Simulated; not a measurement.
# Cu3Sb, space group Fm-3m: relaxations under a series of pressures

Computed with the program's Python interface.

Notebook, run cell by cell (the value of a cell's last expression is shown):

```python
import dft as az
from ase import Atoms
import numpy as np
import pandas as pd
```

```python
def edges_and_angles(cell):
    cell = np.asarray(cell)
    a, b, c = np.linalg.norm(cell, axis=1)
    cosines = cell[1] @ cell[2] / (b * c), cell[0] @ cell[2] / (a * c), cell[0] @ cell[1] / (a * b)
    return (a, b, c, *np.degrees(np.arccos(cosines)))
```

```python
atoms = Atoms(
    ["Cu", "Cu", "Cu", "Sb"],
    scaled_positions=[
        [0.5, 0.5, 0.5],
        [0.25, 0.25, 0.25],
        [0.75, 0.75, 0.75],
        [0.0, 0.0, 0.0],
    ],
    cell=[
        [0.0, 3.112952, 3.112952],
        [3.112952, 0.0, 3.112952],
        [3.112952, 3.112952, 0.0],
    ],
    pbc=True,
)
cell = az.Crystal.from_ase(atoms)

job = (
    cell.calculation()
    .basis(600)
    .pseudopotentials("paw")
    .occupations(az.OccupationsMethod.FERMI_DIRAC, width=0.1)  # smearing steadies the SCF of a metal
    .kpoints(7, 7, 7)
    .functional("r2scan")
)
```

```python
# H = F + PV, with 1 GPa A^3 = 1/160.21766 eV
rows = []
for pressure in [0, 2, 4, 6, 8]:
    done = job.relax(cell=True, pressure=pressure, force_tolerance=0.05, max_steps=30).run()
    cell = done.lattice.cell_ang
    n_atoms = len(done.lattice.sites)
    volume = abs(np.linalg.det(cell)) / n_atoms
    enthalpy = done.report["free_energy_ev"] / n_atoms + pressure * volume / 160.21766
    rows.append((pressure, volume, enthalpy, *edges_and_angles(cell)))
    print(f"{pressure} GPa done: {volume:.4f} A^3/atom")

table = pd.DataFrame(rows, columns=["P_GPa", "V_A3_atom", "H_eV_atom", "a", "b", "c", "alpha", "beta", "gamma"])
print(table.round(4).to_string(index=False))
p, v = np.array([row[0] for row in rows], float), np.array([row[1] for row in rows])
print("mean bulk modulus between rows (GPa):", np.round(-np.diff(p) / np.diff(np.log(v)), 1))
```

    0 GPa done: 14.7007 A^3/atom
    2 GPa done: 14.4480 A^3/atom
    4 GPa done: 14.2209 A^3/atom
    6 GPa done: 14.0136 A^3/atom
    8 GPa done: 13.8234 A^3/atom
     P_GPa  V_A3_atom  H_eV_atom      a      b      c  alpha  beta  gamma
         0    14.7007 -6597.9982 4.3649 4.3649 4.3649   60.0  60.0   60.0
         2    14.4480 -6597.8164 4.3397 4.3397 4.3397   60.0  60.0   60.0
         4    14.2209 -6597.6374 4.3169 4.3169 4.3169   60.0  60.0   60.0
         6    14.0136 -6597.4613 4.2958 4.2958 4.2958   60.0  60.0   60.0
         8    13.8234 -6597.2876 4.2763 4.2763 4.2763   60.0  60.0   60.0
    mean bulk modulus between rows (GPa): [115.3 126.2 136.2 146.4]

The volume falls from 14.70 Å³ an atom at 0 GPa to 13.82 at 8 GPa, by 6.0 %. Between 0 and 2 GPa, -V dP/dV is about 115 GPa, a mean over that step.

Reading the output:
- Absolute energies stand on the zero of these potentials, so only differences at equal settings mean something.
- At a fixed pressure a relaxation lowers the enthalpy F + PV, while F alone can rise.
- For a metal this k-point mesh is coarse: on a finer one energies can move by several to tens of meV an atom and pressures by half a GPa or more, differences at one mesh by less.
- Edges and angles are those of the cell as typed, here a primitive one, not of the conventional cell.
- This cell is a computed structure, which may not be the phase found in nature.
- Symmetry holds the cell in this phase, whether or not it is the stable one at each pressure.
- Timing: 3.6 min on 1 thread of Arm Neoverse V2, on a shared host, peak memory 0.74 GiB.
